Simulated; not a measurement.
# How far is PAW off for SrC₂?

```
Sr C
1.0
    -2.05715    2.05715    3.38300
     2.05715   -2.05715    3.38300
     2.05715    2.05715   -3.38300
Sr C
1 2
Direct
  0.00000 0.00000 0.00000
  0.41200 0.41200 0.00000
  0.58800 0.58800 0.00000
```

Atoms are numbered in the order listed.

The cell comes from COD entry 1522125, which wasn't checked; take it as a given geometry.

Levels of theory: DFT, PBE, PAW with the program's default frozen-core files, scalar-relativistic; DFT, PBE, all-electron PAW with datasets made for the crystal, scalar-relativistic.

For PAW: a Γ-centred 14×14×14 k mesh, Fermi–Dirac smearing of 0.03 eV, cutoff 420 eV, no spin polarisation. The crystal-made all-electron datasets (AE datasets) take a cutoff of 820 eV at this cell. The runs share mesh, smearing and spin set-up. Plane-wave (PAW) pressures include the program's estimate of the Pulay term.

Stress and pressure are positive in compression.

Levels count from the top of the valence band.

```json
{"quantity": "pressure (GPa)", "PAW": "7.05", "AE datasets": "7.02"}
{"quantity": "stress xx (GPa)", "PAW": "-0.08", "AE datasets": "-0.07"}
{"quantity": "stress zz (GPa)", "PAW": "21.30", "AE datasets": "21.20"}
{"quantity": "force on C2, z (eV/Å)", "PAW": "?", "AE datasets": "?"}
{"quantity": "band gap (eV)", "PAW": "1.925", "AE datasets": "1.928"}
{"quantity": "highest filled level at Γ (eV)", "PAW": "-1.059", "AE datasets": "-1.055"}
{"quantity": "lowest empty level at Γ (eV)", "PAW": "3.838", "AE datasets": "3.841"}
{"quantity": "highest filled level at M (eV)", "PAW": "-0.017", "AE datasets": "-0.017"}
{"quantity": "lowest empty level at M (eV)", "PAW": "3.453", "AE datasets": "3.455"}
{"quantity": "highest filled level at P (eV)", "PAW": "-0.100", "AE datasets": "-0.100"}
{"quantity": "lowest empty level at P (eV)", "PAW": "3.675", "AE datasets": "3.678"}
```

(1) Give the missing entry: row "force on C2, z (eV/Å)", column "PAW".

(2) Fill in "AE datasets" for the row "force on C2, z (eV/Å)".

Answers

(1) -6.554.

(2) -6.524.

Of two timed runs behind this (inputs of 3 atoms), the shorter took 37 s of wall time and the longer 1.7 min, on one thread (processor not recorded). Launch command: `dft run input.yaml --threads 1 --pin off --max-ram 3072MiB --backend cpu --events-out ev --progress --plain --runs-dir out`. The program was a development build.
